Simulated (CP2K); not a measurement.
Crystal: Al2O3.

```
Al O
1.0
     5.06801    0.00000    0.00000
     2.59411    4.68290    0.00000
    -1.77913   -1.27361    4.43533
Al O
4 6
Direct
  0.05263 0.29056 0.61407
  0.90155 0.74963 0.35315
  0.26208 0.05964 0.09042
  0.76905 0.83309 0.89378
  0.18356 0.38251 0.34437
  0.99918 0.95137 0.22567
  0.66003 0.82285 0.18179
  0.77905 0.64012 0.66558
  0.97090 0.07376 0.77367
  0.42197 0.19646 0.85750
```

The cell comes from a database or a generator and needn't be the stable form of this composition.

The cell isn't the ideal one: all atoms moved at random.

Base run:

* Program: CP2K 2026.2
* Functional: PBEsol
* Potentials or basis: POTENTIAL_UZH Al GTH-PBE-q3, O GTH-PBE-q6; DZVP-MOLOPT-PBE-GTH basis
* Density cutoff: 11565 eV
* k mesh: 5 × 5 × 5
* Occupations: fermi-dirac, width 0.05 eV
* Spin: no spin polarisation

Its results: band gap on the k mesh 3.20 eV, direct; pressure 79.0 GPa; largest force 55.816 eV/Å.

Question: The run is repeated on the same cell with these changes: functional from PBEsol to TPSS. What comes out?

Answer: Band gap on the k mesh 3.55 eV, direct; pressure 78.3 GPa; largest force 55.468 eV/Å.

TPSS gives the wider gap, since meta-GGAs in the generalised Kohn-Sham scheme recover part of the derivative discontinuity.

Caveats: the cell as given lies far from equilibrium; the potentials were made for another functional, which shifts forces and pressure; the basis of atomic orbitals isn't converged, which shifts pressures, moduli and gaps.

Run times: of two timed runs behind this (inputs of 10 atoms), the shorter needed 2.5 min of wall time and the longer 6 min, on one thread of Arm Neoverse V1. Launch command: `OMP_NUM_THREADS=1 cp2k.psmp -i al2o3_charges.inp -o al2o3_charges.out`. The hosts were shared with other jobs.
